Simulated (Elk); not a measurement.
An Elk run on CeMg3 with settings drawn from a wide range, so not all are converged; totals and levels move with the basis, and no second program has checked them. The calculation used DFT, LDA (Perdew-Zunger), all-electron APW+lo, Dirac cores, scalar-relativistic bands (Elk 11.2.3 with local patches). Elk's input is in atomic units.

Command: `OMP_NUM_THREADS=1 elk` The run took 0.02 s on 1 thread of Arm Neoverse V2, with other jobs on the host, peak memory 0.04 GiB.

```
tasks
  0
  110
  115
  15
  195

xctype
  2

rgkmax
  9

gmaxvr
  12

lmaxapw
  7

lmaxo
  7

lmaxi
  2

nrmtscf
  2

nempty
  6

epspot
  1e-06

epsengy
  0.0001

maxscl
  60

swidth
  0.002

stype
  3

lradstp
  2

mixtype
  3

hmaxvr
  4

reducebf
  0.5

spinpol
  .true.

tforce
  .true.

lorbcnd
  .true.

sppath
  './'

avec
  0.00000000000 7.03356063586 7.03356063586
  7.03356063586 0.00000000000 7.03356063586
  7.03356063586 7.03356063586 0.00000000000

atoms
  2
  'Ce.in'
  1
  0.000000000000 0.000000000000 0.000000000000   0.000 0.000 -0.500
  'Mg.in'
  3
  0.250000000000 0.250000000000 0.250000000000   0.000 0.000 0.000
  0.750000000000 0.750000000000 0.750000000000   0.000 0.000 0.000
  0.500000000000 0.500000000000 0.500000000000   0.000 0.000 0.000

ngridk
  5 5 5
```

Muffin-tin radii in the species files: Mg 1.76, Ce 2.24 bohr.

The geometry is COD entry 1524389, unchecked; take it as a test cell.

Task: What does the run give?

Result: It refused before any iteration.
```
Error(init0): requested spin-polarised run with spin-unpolarised
 exchange-correlation functional
```
